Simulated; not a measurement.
A plane-wave DFT run (scalar-relativistic PAW potentials unless the input names others): input and command.

```yaml
crystal:
  lattice:
    - [-3.6058628441, 0.0, 5.7703877486]
    - [-3.6058628441, 0.0, -5.7703877486]
    - [3.6058628441, -6.2455376512, 0.0]
  atoms:
    - { symbol: Hf, position: [0.4757339633, 0.4757339633, 0.5] }
    - { symbol: Hf, position: [0.5, 0.5, 1.0] }
    - { symbol: Hf, position: [1.0, 1.0, 0.5] }
    - { symbol: Hf, position: [1.0, 1.0, 1.0] }
    - { symbol: S, position: [0.54046966, 0.7928636734, 0.3333333333] }
    - { symbol: S, position: [0.54046966, 0.7928636734, 0.8333333333] }
    - { symbol: S, position: [0.04046966, 0.2928636734, 0.3333333333] }
    - { symbol: S, position: [0.04046966, 0.2928636734, 0.8333333333] }
    - { symbol: S, position: [0.45953034, 0.2071363266, 0.1666666667] }
    - { symbol: S, position: [0.45953034, 0.2071363266, 0.6666666667] }
    - { symbol: S, position: [0.95953034, 0.7071363266, 0.1666666667] }
    - { symbol: S, position: [0.95953034, 0.7071363266, 0.6666666667] }
basis:
  ecutwfc: 420
kpoints:
  mp_grid: { grid: [6, 6, 6] }
hamiltonian:
  xc: pbe
  dispersion: d3bj
scf:
  max_iter: 75
output:
  forces: true
  eigenvalues: true
  stress: true
```

```bash
dft run input.yaml --threads 1 --pin off --max-ram 2560MiB --backend cpu --events-out ev --progress --plain --runs-dir out
```

Problem. What will the program do with this input?

Solution. The program refuses it, because of no occupation method (scf.occupations: {"method": "gaussian", "width": 0.05} → not typed). With the sound run's settings it is accepted.

Abridged log:
```
Error: YAML parse error: `scf.occupations.method` is required: fixed only where the cell keeps a band gap throughout the run, explicit beside scf.occupations.values (under evaluate: without them), else a smearing such as fermi_dirac (scf.occupations.width is optional; its entry in the input reference gives the default)
```